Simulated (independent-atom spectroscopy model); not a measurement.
# RbGaO₂: ion backscattering

Material: RbGaO₂, density 4.257 g/cm³ (from a DFT-relaxed cell). Calculated for a thin film: kinematic factor at the mean atomic weight, Rutherford cross section in the laboratory frame with L'Ecuyer screening, area = atoms × cross section. Energy loss, isotope splitting and nuclear resonances are left out, resolution is ideal, and atoms about as light as the ion give no peak.

Conditions: 2.3 MeV ⁴He ions, scattering angle 170°.

```
energy (keV)  assignment  relative intensity  kinematic factor  cross section (b/sr)
         834           O                 8.3            0.3625                0.0560
        1831          Ga                70.1            0.7960                 0.946
        1910          Rb               100.0            0.8302                  1.35
```
